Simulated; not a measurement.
Two states of MnPtF6

```yaml
crystal:
  lattice:
    - [2.58144, 1.49040, 4.81125]
    - [-2.58144, 1.49040, 4.81125]
    - [0.00000, -2.98079, 4.81125]
  atoms:
    - { symbol: F, position: [0.23900, 0.64900, 0.87200] }
    - { symbol: F, position: [0.87200, 0.23900, 0.64900] }
    - { symbol: F, position: [0.64900, 0.87200, 0.23900] }
    - { symbol: F, position: [0.76100, 0.35100, 0.12800] }
    - { symbol: F, position: [0.12800, 0.76100, 0.35100] }
    - { symbol: F, position: [0.35100, 0.12800, 0.76100] }
    - { symbol: Pt, position: [0.00000, 0.00000, 0.00000] }
    - { symbol: Mn, position: [0.50000, 0.50000, 0.50000] }
```

Single point with r2SCAN. Cutoff 500 eV, PAW datasets, 4×4×4 Γ-centred k mesh, cold filling (width 0.2805 eV).

State A: no moments (no spin polarisation). State B: Mn8 up (collinear spin).

**Question.** Which state is lower, and how do they differ?

**Answer.** State B is lower by 519.8 meV an atom at zero smearing; in free energy at this smearing B lies -518.6 meV an atom from A.

```json
{"state": "A", "free energy (meV/atom)": "518.6", "largest moment in a small sphere (μB)": "0.00", "net moment (μB/cell)": "0.00", "gap on mesh (eV)": "metal", "pressure (GPa)": "-2.3", "largest force (eV/Å)": "1.93"}
{"state": "B", "free energy (meV/atom)": "0.0", "largest moment in a small sphere (μB)": "4.14", "net moment (μB/cell)": "5.00", "gap on mesh (eV)": "1.75", "pressure (GPa)": "3.2", "largest force (eV/Å)": "0.79"}
```

Origin: a database entry at a rescaled volume. Caveats: no spin-orbit coupling, which can shift this gap by tenths of an eV; wide smearing; odd electron count without spin polarisation, so a magnetic state may lie lower; the k mesh is coarse if the cell is a metal; atoms or cell far from equilibrium.

Of two timed runs behind this (inputs of 8 atoms), the shorter took 52 s of wall time and the longer 72 s, on one thread (processor not recorded). The program was a development build.
